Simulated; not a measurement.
# LaN (P4/nmm): notebook

One crystal, LaN, is run at these levels: PBEsol; tasks: band structure.

Everything below comes from runs of the program. Logs are shortened: lines on timing, memory, paths and dates and some standing lists are left out, and cuts for length are marked.

### 1 The structure

The structure is tetragonal, space group P4/nmm (No. 129). The conventional cell has a = 4.458 Å, b = 4.458 Å, c = 3.756 Å, α = 90.00°, β = 90.00°, γ = 90.00°. La (site symmetry 4mm) has 4 N at 2.44 Å as nearest neighbours. N (site symmetry -4m2) has 4 La at 2.44 Å as nearest neighbours.

The cell comes from a database or a generator and needn't be the stable form of this composition.

### 2 Band structure, PBEsol

Input file input.yaml:

```yaml
crystal:
  lattice:
    - [4.458485, 0.0, 0.0]
    - [0.0, 4.458485, 0.0]
    - [0.0, 0.0, 3.756109]
  atoms:
    - { symbol: La, position: [0.0, 0.5, 0.73851] }
    - { symbol: La, position: [0.5, 0.0, 0.26149] }
    - { symbol: "N", position: [0.0, 0.0, 0.0] }
    - { symbol: "N", position: [0.5, 0.5, 0.0] }
kpoints:
  mp_grid: { grid: [6, 6, 7] }
  band_path:
    path:
      - [0.0, 0.0, 0.0]
      - [0.0, 0.5, 0.0]
      - [0.5, 0.5, 0.0]
      - [0.0, 0.0, 0.0]
      - [0.0, 0.0, 0.5]
      - [0.0, 0.5, 0.5]
      - [0.5, 0.5, 0.5]
      - [0.0, 0.0, 0.5]
    npoints: 12
scf:
  occupations: { method: fermi_dirac, width: 0.05 }
hamiltonian:
  xc: pbesol
  pseudopotentials: { kind: all_electron, lapw: { basis_error: 0.002 } }
output:
  forces: true
  stress: true
  eigenvalues: true
```

Potentials or basis: all-electron LAPW, scalar-relativistic.

Command:

```
> dft run input.yaml --threads 4 --pin off --max-ram 12288MiB --backend cpu --events-out ev --progress --plain --runs-dir out
```

Output:

```text
Warning: RAYON_NUM_THREADS=4 ignored (pool sized by the plan → 4); use --threads N
LAPW: plane waves up to 7.795 Å⁻¹, error target 2.0e-3 eV per atom; small_component_spin mean_spin; N in spheres of 1.113 Å, 7 of its electrons in bands, Dirac shells []; La in spheres of 1.323 Å, 29 of its electrons in bands, Dirac shells [] (how accurate: hamiltonian.pseudopotentials.lapw.basis_error, Limitations)
Engine: dft, x86_64-unknown-linux-gnu
Pseudopotentials: kind: all_electron
Pseudopotential: La, LAPW, valence charge 29, lapw/all_electron/scalar/gaussian/La, Koelling and Harmon's equation, gaussian nucleus
Pseudopotential: N, LAPW, valence charge 7, lapw/all_electron/scalar/gaussian/N, Koelling and Harmon's equation, gaussian nucleus
Functional definition: PBEsol
  exchange = pbesol_x
  correlation = pbesol_c
Crystal: 4 atoms, lattice volume = 74.664 Å³
Basis set: ecut = 231.52885541943886 eV, 593 PW (Γ), exchange–correlation at level 2
Bands: 44, of which v1, the nominal top of the filled ones, is band 36 counted from 1 (35 counted from 0)
Symmetry: 16 space group operations
Space group: P4/nmm (ITA 129), of the structure as read, at distance tolerance 4.2e-5 Å
k-points: 40 of 252
Non-local potential: La, projectors of the file, none
Non-local potential: N, projectors of the file, none
Initial density: superposition of atomic densities (chi_scale 0.1, normalization cell, long waves kept (reshape's long-wave potential 0.00 eV rms))
Initial wavefunctions: plane waves of lowest kinetic energy (no species holds an atomic orbital)
Functional: x = pbesol(κ = 0.804, μ = 0.12345679012345678), c = pbesol(β = 0.046)
iter 1 solved again at ethr=1.94e-2 eV; its pass at ethr=1.00e-1 eV (dr2=1.40e1 eV) is discarded
SCF iter   1: F=—  HF=-465018.432368 eV  |F-HF|=—  |Δ(HF+E_count)|=         —  Δρ=9.91e-2  dr2=1.40e1  ethr=1.94e-2  ⟨swp⟩=2.0  Hψ=11558  notcnv=0
preconditioner: auto → Resta (q_TF=auto, 2.712 Å⁻¹)  ε∞=4.0  [insulator: Δε(μ)=4.105 eV  Ē_g=13.202 eV  σ=0.050 eV  W_gap=1.00  n_scr=26 (ndim 8)  ℏωp=22.7 eV  f_vac=0.000  D(μ)=0.00/eV (n_scr^D=0)  ε∞_Penn≈4.0]
iter 2 solved again at ethr=1.94e-3 eV; its pass at ethr=1.94e-2 eV (dr2=1.40e0 eV) is discarded
SCF iter   2: F=—  HF=-465014.805427 eV  |F-HF|=—  |Δ(HF+E_count)|=    3.63e0  Δρ=4.04e-2  dr2=1.40e0  ethr=1.94e-3  ⟨swp⟩=2.0  Hψ=9558  notcnv=0
SCF iter   3: F=—  HF=-465013.360630 eV  |F-HF|=—  |Δ(HF+E_count)|=    1.44e0  Δρ=2.65e-2  dr2=1.14e0  ethr=1.94e-3  ⟨swp⟩=3.8  Hψ=6300  notcnv=0
SCF iter   4: F=—  HF=-465013.182513 eV  |F-HF|=—  |Δ(HF+E_count)|=         —  Δρ=6.87e-3  dr2=4.49e-2  ethr=1.59e-3  ⟨swp⟩=3.3  Hψ=6033  notcnv=0
the basis was enlarged: its passes take 713.0 KiB over the memory plan, 4 of 4 planned eigensolver slots
SCF iter   5: F=—  HF=-465013.142386 eV  |F-HF|=—  |Δ(HF+E_count)|=   4.01e-2  Δρ=6.90e-3  dr2=6.26e-2  ethr=6.24e-5  ⟨swp⟩=3.0  Hψ=6203  notcnv=0
SCF iter   6: F=—  HF=-465013.120597 eV  |F-HF|=—  |Δ(HF+E_count)|=   2.18e-2  Δρ=1.04e-3  dr2=1.68e-3  ethr=6.24e-5  ⟨swp⟩=3.0  Hψ=6256  notcnv=0
SCF iter   7: F=—  HF=-465013.120355 eV  |F-HF|=—  |Δ(HF+E_count)|=   2.42e-4  Δρ=4.70e-4  dr2=3.08e-4  ethr=2.33e-6  ⟨swp⟩=2.0  Hψ=5560  notcnv=0
SCF iter   8: F=—  HF=-465013.120332 eV  |F-HF|=—  |Δ(HF+E_count)|=   2.39e-5  Δρ=9.91e-5  dr2=1.30e-5  ethr=4.28e-7  ⟨swp⟩=3.0  Hψ=5791  notcnv=0
SCF iter   9: F=—  HF=-465013.120322 eV  |F-HF|=—  |Δ(HF+E_count)|=   9.67e-6  Δρ=7.76e-5  dr2=9.93e-6  ethr=1.80e-8  ⟨swp⟩=2.0  Hψ=5561  notcnv=0
SCF iter  10: F=—  HF=-465013.120319 eV  |F-HF|=—  |Δ(HF+E_count)|=   2.54e-6  Δρ=1.02e-5  dr2=1.63e-7  ethr=1.38e-8  ⟨swp⟩=3.0  Hψ=5670  notcnv=0
SCF iter  11: F=-465013.120320 eV  HF=-465013.120320 eV  |F-HF|=1.86e-9  |Δ(HF+E_count)|=   4.83e-7  Δρ=2.02e-6  dr2=2.56e-9  ethr=2.27e-10  ⟨swp⟩=3.0  Hψ=5791  notcnv=0
SCF 1 converged in 11 iterations: F = -465013.120320 eV  dr2 = 2.56e-9
the search or the solves at the SCF's close seem to have found levels that the self-consistency loop had missed (the run counts 1). By its estimate they hold under 1e-12 electrons; where the run keeps them, the occupations were computed again with them
NSCF: frozen V_eff on 85 k-points
SCF converged after 11 iterations
Free energy (F): -465013.120320 eV
Harris-Foulkes:  -465013.120320 eV  (|F-HF|=1.86e-9)
Internal energy: -465013.120320 eV  (E = F + TS)
E sigma→0 (E₀):  -465013.120320 eV
Fermi energy:    15.493302 eV
--- Per-component energies (eV) ---
  E_band       = -6027.172958
  E_kinetic    = 496387.631569
  E_xc         = -11286.952430
  E_electrostatic = -950113.799458  (all electrons and nuclei)
  E_smearing   = -0.000000  (= −TS)
  E_closure    = 0.000000  (closes the sum)
  E_atoms      = -464980.169633  (free atoms, spherical and without spin; not in F)
  Σ components = -465013.120320   (vs F -465013.120320, Δ=0.00e0)
  Basis errors (estimates in eV, not in F): energy 1.0e-3 per atom: plane waves 9.3e-4 (5.4e-4 summed), levels above the bands 2.6e-25, relativity 5.1e-8, radial functions 1.2e-4, core shells 7.2e-9; eigenvalues (radial functions only) 3.8e-6; not estimated: angular momenta, meshes, grids; target (lapw.basis_error) 2.0e-3; muffin-tin radii N 1.113 Å, La 1.323 Å
--- Forces (eV/Å), atoms counted from 1 ---
  atom   1  La    -0.00000000     0.00000000     0.14296947
  atom   2  La     0.00000000     0.00000000    -0.14296947
  atom   3  N     -0.00000000     0.00000000     0.00000000
  atom   4  N      0.00000000     0.00000000    -0.00000000
  max |Σ_I F_I| component: 0.00e0 eV/Å
--- Stress (GPa, compression-positive) ---
       -4.523554       0.000000       0.000000
        0.000000      -4.523554       0.000000
        0.000000       0.000000      -3.276464
  P = ⅓ Tr σ = -4.1079 GPa (-41.079 kbar)
--- Band table (eV; the first three rows and the last of 40) ---
  k-point 0: bands = ["-358.7610", "-358.7610", "-242.5161", "-242.5161", "-176.2594", "-176.2594", "-176.1877", "-176.1877", "-176.1877", "-176.1877", "-80.4154", "-80.4154", "-80.3893", "-80.3893", "-80.3891", "-80.3891", "-80.3560", "-80.3558", "-80.3284", "-80.3283", "-16.6133", "-16.2086", "-0.9222", "-0.9222", "-0.7861", "0.2895", "0.2895", "0.3861", "2.4468", "3.2395", "11.7578", "13.4684", "13.4684", "13.5353", "14.3868", "14.3868", "16.2836", "16.3358", "17.1826", "17.9505", "17.9774", "17.9774", "18.1144", "18.1271"]
  k-point 1: bands = ["-358.7610", "-358.7610", "-242.5161", "-242.5161", "-176.2594", "-176.2594", "-176.1877", "-176.1877", "-176.1877", "-176.1877", "-80.4154", "-80.4154", "-80.3893", "-80.3893", "-80.3892", "-80.3892", "-80.3560", "-80.3559", "-80.3284", "-80.3283", "-16.5814", "-16.2153", "-0.9314", "-0.8515", "-0.8515", "0.1494", "0.2460", "0.2460", "2.4837", "3.4075", "11.8689", "13.0818", "13.2561", "13.2561", "14.2280", "14.2280", "16.4065", "16.5864", "17.5654", "17.9261", "18.0521", "18.0521", "18.0641", "18.2246"]
  k-point 2: bands = ["-358.7610", "-358.7610", "-242.5161", "-242.5161", "-176.2594", "-176.2594", "-176.1877", "-176.1877", "-176.1877", "-176.1877", "-80.4154", "-80.4154", "-80.3893", "-80.3893", "-80.3892", "-80.3892", "-80.3560", "-80.3559", "-80.3284", "-80.3284", "-16.4976", "-16.2420", "-1.2316", "-0.6567", "-0.6567", "-0.3173", "0.1120", "0.1120", "2.5694", "3.7241", "11.9180", "12.3045", "12.9013", "12.9013", "13.7990", "13.7990", "16.7424", "17.2111", "17.9098", "18.0730", "18.2486", "18.2486", "18.2613", "18.4133"]
  k-point 39: bands = ["-358.7610", "-358.7610", "-242.5161", "-242.5161", "-176.2594", "-176.2594", "-176.1877", "-176.1877", "-176.1877", "-176.1877", "-80.4153", "-80.4153", "-80.3892", "-80.3892", "-80.3892", "-80.3892", "-80.3559", "-80.3559", "-80.3284", "-80.3284", "-16.3135", "-16.3135", "-1.5339", "-1.5339", "-0.7786", "-0.7786", "-0.3934", "-0.3934", "4.8835", "4.8835", "12.9311", "12.9311", "13.4097", "13.4097", "13.4796", "13.4796", "17.4508", "17.4508", "17.4532", "17.4532", "18.1832", "18.1832", "18.1938", "18.1938"]
```

Wall time 5.1 s (4 threads of AMD EPYC 9R45 (Zen 5), shared host); peak memory 0.49 GiB.

Results:

```yaml
Free_energy: -465013.1203 eV
Pressure: -4.1 GPa
Largest_force: 0.143 eV/Å
Band_gap_on_the_k_mesh: 1.63 eV, indirect (least direct gap 1.90 eV)
Band_gap_along_the_path: 1.60 eV, indirect (least direct gap 1.90 eV)
```

Forces on the atoms (eV/Å):
```
La   0.000  0.000  0.143
La   0.000  0.000 -0.143
N    0.000  0.000  0.000
N    0.000  0.000  0.000
```

Stress tensor (GPa, compression positive):
```
-4.52  0.00  0.00
 0.00 -4.52  0.00
 0.00  0.00 -3.28
```

Levels at the corners of the path, in eV from the valence-band top:
| point | band 32 | band 33 | band 34 | band 35 | band 36 | band 37 | band 38 | band 39 | band 40 | band 41 |
| --- | --- | --- | --- | --- | --- | --- | --- | --- | --- | --- |
| Γ | -1.21 | -1.21 | -1.15 | -0.30 | -0.30 | 1.60 | 1.65 | 2.50 | 3.27 | 3.29 |
| X | -2.07 | -1.15 | -1.15 | -1.03 | -1.03 | 1.77 | 1.77 | 2.68 | 2.68 | 2.90 |
| M | -3.03 | -1.44 | -1.44 | -0.60 | -0.60 | 1.75 | 1.75 | 2.37 | 2.37 | 3.43 |
| Γ | -1.21 | -1.21 | -1.15 | -0.30 | -0.30 | 1.60 | 1.65 | 2.50 | 3.27 | 3.29 |
| Z | -2.90 | -1.99 | -1.99 | -1.34 | -1.34 | 2.63 | 2.85 | 3.34 | 3.49 | 3.62 |
| R | -2.37 | -2.00 | -2.00 | -1.31 | -1.31 | 3.18 | 3.18 | 3.50 | 3.50 | 3.56 |
| A | -1.69 | -1.26 | -1.26 | -1.22 | -1.22 | 2.75 | 2.75 | 2.77 | 2.77 | 3.49 |
| Z | -2.90 | -1.99 | -1.99 | -1.34 | -1.34 | 2.63 | 2.85 | 3.34 | 3.49 | 3.62 |

Caveat: spin-orbit coupling is left out, which moves the levels of the heavy elements. As with any semilocal functional, this PBEsol gap is likely too small.

### 3 Band structure, PBEsol

Edit input.yaml of step 2 so:

```diff
@@ -27,3 +27,6 @@
   xc: pbesol
-  pseudopotentials: { kind: all_electron, lapw: { basis_error: 0.002 } }
+  pseudopotentials:
+    kind: all_electron
+    lapw: { basis_error: 0.002 }
+    relativity: none
 output:
```

Potentials or basis: all-electron LAPW, non-relativistic.

Command:

```
> dft run input.yaml --threads 4 --pin off --max-ram 12288MiB --backend cpu --events-out ev --progress --plain --runs-dir out
```

It took 4.9 s on 4 threads of AMD EPYC 9R45 (Zen 5), shared host; peak memory 0.49 GiB.

It converged, with:

```yaml
Free_energy: -450357.3572 eV
Pressure: -4.3 GPa
Largest_force: 0.085 eV/Å
Band_gap_on_the_k_mesh: 1.60 eV, indirect (least direct gap 1.69 eV)
Band_gap_along_the_path: 1.58 eV, indirect (least direct gap 1.65 eV)
```

Forces on the atoms (eV/Å):
```
La   0.000  0.000 -0.085
La   0.000  0.000  0.085
N    0.000  0.000  0.000
N    0.000  0.000  0.000
```

Stress tensor (GPa, compression positive):
```
-5.07  0.00  0.00
 0.00 -5.07  0.00
 0.00  0.00 -2.65
```

Levels at the corners of the path, in eV from the valence-band top:
```csv
point,band 33,band 34,band 35,band 36,band 37,band 38,band 39,band 40
Γ,-0.98,-0.98,-0.32,-0.32,1.58,1.70,1.77,1.88
X,-0.99,-0.99,-0.85,-0.85,1.80,1.80,1.85,1.85
M,-1.40,-1.40,-0.62,-0.62,1.65,1.65,1.95,1.95
Γ,-0.98,-0.98,-0.32,-0.32,1.58,1.70,1.77,1.88
Z,-1.71,-1.71,-1.31,-1.31,1.70,1.80,1.86,2.02
R,-1.72,-1.72,-1.11,-1.11,1.87,1.87,1.99,1.99
A,-1.26,-1.26,-0.98,-0.98,1.93,1.93,2.07,2.07
Z,-1.71,-1.71,-1.31,-1.31,1.70,1.80,1.86,2.02
```

Caveat: relativity is left out, which matters for the heavier elements; spin-orbit coupling is left out, which moves the levels of the heavy elements.
